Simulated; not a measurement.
Ir₂Pb₂O₇ — ¹⁷O NMR of the central transition

Cell: a Materials Project structure (computed, not necessarily an observed phase) whose atoms were relaxed with PBE, the cell held.

```
Ir Pb O
1.0
     0.00000    5.14857    5.14857
     5.14857    0.00000    5.14857
     5.14857    5.14857    0.00000
Ir Pb O
4 4 14
Direct
  0.12500 0.62500 0.62500
  0.62500 0.12500 0.62500
  0.62500 0.62500 0.12500
  0.62500 0.62500 0.62500
  0.62500 0.12500 0.12500
  0.12500 0.62500 0.12500
  0.12500 0.12500 0.62500
  0.12500 0.12500 0.12500
  0.70372 0.70372 0.29628
  0.29628 0.29628 0.70372
  0.70372 0.29628 0.70372
  0.29628 0.70372 0.29628
  0.29628 0.70372 0.70372
  0.70372 0.29628 0.29628
  0.54628 0.54628 0.95372
  0.95372 0.95372 0.54628
  0.54628 0.95372 0.54628
  0.95372 0.54628 0.95372
  0.95372 0.54628 0.54628
  0.54628 0.95372 0.95372
  0.25000 0.25000 0.25000
  0.00000 0.00000 0.00000
```

Sites (sets of like atoms) are named by element and the number of their first atom in this list.

Level of theory: DFT, PBE, plane waves and PAW, scalar-relativistic, 420 eV cutoff, Γ-centred 4×4×4 k-points, Fermi–Dirac smearing 0.01 eV.

¹⁷O has I = 5/2 and Q = -25.58 mb (Pyykkö 2018); at 23.5 T its Larmor frequency is ν₀ = 135.7 MHz. Only the quadrupole interaction is simulated: positions count from each site's isotropic chemical shift, and J coupling is left out, as are shift anisotropy and dipolar coupling, which fast spinning averages.

**Question.** What does the ¹⁷O spectrum (fast magic-angle spinning) show for each site?

**Answer.** 

```csv
site,first shell,C_Q (MHz),η,P_Q (MHz),δ_QIS (ppm),breadth (kHz)
O9,"2 Ir at 1.99 Å, angle 132°; also 2 Pb at 2.53 Å",-3.90,0.72,4.22,-5.81,1.81
O21,4 Pb at 2.23 Å,0,–,0,0,0
```

δ_QIS = −(ν_Q²/30ν₀²)[I(I+1) − 3/4](1 + η²/3) × 10⁶ ppm with ν_Q = 3|C_Q|/[2I(2I−1)]; it falls as 1/B₀² in ppm, and the breadth as 1/B₀ in kHz.

O21 sits on a cubic site, where every gradient vanishes. At O9 V_zz runs parallel to the line that joins its two neighbours (within 1°).

At this cell the principal stresses reach 5 GPa in size with PBE, which can matter for small gradients. Without spin–orbit coupling the gradients at and beside Ir can be off by some per cent, at some sites by more. With a gap of 0.2 eV on this mesh, the gradients can still move by some per cent as the k-mesh gets denser.

The run behind this (22 atoms in its input) took 33 s (wall time) on 4 threads of Arm Neoverse N1, with a peak memory of 1.2 GiB. Launch command: `dft run input.yaml --threads 4 --pin off --max-ram 8192MiB --backend cpu --events-out ev --progress --plain --runs-dir out`. The host was shared, and the program was a development build.
